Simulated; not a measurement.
## CdWO₄: reading a single point

```yaml
crystal:
  lattice:
    - [4.99518, 0.00000, 0.00000]
    - [0.00000, 5.81559, 0.00000]
    - [-0.13179, 0.00000, 5.03306]
  atoms:
    - { symbol: Cd, position: [0.50000, 0.69790, 0.25000] }
    - { symbol: Cd, position: [0.50000, 0.30210, 0.75000] }
    - { symbol: W, position: [0.00000, 0.17840, 0.25000] }
    - { symbol: W, position: [0.00000, 0.82160, 0.75000] }
    - { symbol: O, position: [0.20300, 0.09600, 0.95200] }
    - { symbol: O, position: [0.79700, 0.09600, 0.54800] }
    - { symbol: O, position: [0.79700, 0.90400, 0.04800] }
    - { symbol: O, position: [0.20300, 0.90400, 0.45200] }
    - { symbol: O, position: [0.24100, 0.37100, 0.38200] }
    - { symbol: O, position: [0.75900, 0.37100, 0.11800] }
    - { symbol: O, position: [0.75900, 0.62900, 0.61800] }
    - { symbol: O, position: [0.24100, 0.62900, 0.88200] }
```

Level: PBE, no spin polarisation; 420 eV; 5×5×5 Γ-centred mesh; fermi-dirac occupations (width 0.1 eV); the program, fixed geometry.

Charges: Bader charges in e: Cd +1.38, W +3.00, O -1.15 to -1.04. In the mean W gives up most and O takes most.
Stress: The pressure is 13.2 GPa (compression positive), so with the atoms held at these fractions the cell would first expand; the forces are large, so a full relaxation may end otherwise. The principal stresses 12.5, 12.9, 14.0 GPa differ, so its shape would change too.
Forces: The largest is on O10 (and as large on other atoms): 1.39 eV/Å, components (-0.90, 0.88, -0.58). It makes 177° with the line to a nearest neighbour, W3 at 1.76 Å, pointing away from it.
Electronic structure: The gap is 3.21 eV, indirect (the least direct gap found is 3.25 eV).

Origin: a database entry at a rescaled volume. Caveats: no spin-orbit coupling, which can shift this gap by tenths of an eV; atoms or cell far from equilibrium.

Run time: the run behind this (12 atoms in its input) took 1.8 min of wall time on one thread (processor not recorded). The program was a development build.
